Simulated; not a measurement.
The calculation used DFT PBE, scalar-relativistic, plane waves, PAW. All cells share a 420 eV cutoff and Γ-centred k meshes spaced at most about 0.3 Å⁻¹ (about 0.25 or finer for metals, 2π included). No spin polarisation.

These are static total energies at zero pressure.

Question: Order these relaxed structures of SbAs by energy, lowest first, with the energy over the lowest of them.
A.

```
Sb As
1.0
     3.58047    0.00000    0.00000
     0.00000    3.58047    0.00000
     0.00000    0.00000    3.58047
Sb As
1 1
Cartesian
  0.0000 0.0000 0.0000
  1.7902 1.7902 1.7902
```

B.

```
Sb As
1.0
    11.78401    0.00000    0.00000
     0.00000    4.04616    0.00000
     0.00000    0.00000    4.67367
Sb As
4 4
Cartesian
  1.5691 1.0115 0.5868
  10.2149 3.0346 4.0868
  4.3229 3.0346 2.9237
  7.4611 1.0115 1.7500
  10.1171 1.0115 2.2697
  1.6669 3.0346 2.4039
  7.5589 3.0346 4.6066
  4.2251 1.0115 0.0671
```

C.

```
Sb As
1.0
     0.00000    2.92479    2.92479
     2.92479    0.00000    2.92479
     2.92479    2.92479    0.00000
Sb As
1 1
Direct
  0.50000 0.50000 0.50000
  0.00000 0.00000 0.00000
```

Answer: B (0 meV/atom), C (37 meV/atom), A (300 meV/atom). Forms: B GeS type, Pnma; C rock salt type, Fm-3m; A caesium chloride type, Pm-3m. Counting As atoms around Sb (those within 1.25 times the shortest such distance or 1.15 times the sum of covalent radii; the shortest distance is added where it is long for a bond): B has Sb 3; C has Sb 6; A has Sb 8 from 3.1 Å. Origin: A and B, invented; C, reached from a cell as deposited in COD (its symmetry changed). The lowest form computed is the arrangement of C in a distorted form (R3m), 65 meV/atom below it.

No dispersion correction is applied, so the spacing and binding between layers, chains or molecules are poorly described (Pnma), and this can change margins and order among such cells. Spin–orbit coupling, which can matter for Sb, is left out. Cells relaxed within their symmetry can be saddle points. Some candidate types were left out of the draw beforehand, so a known form may be missing.
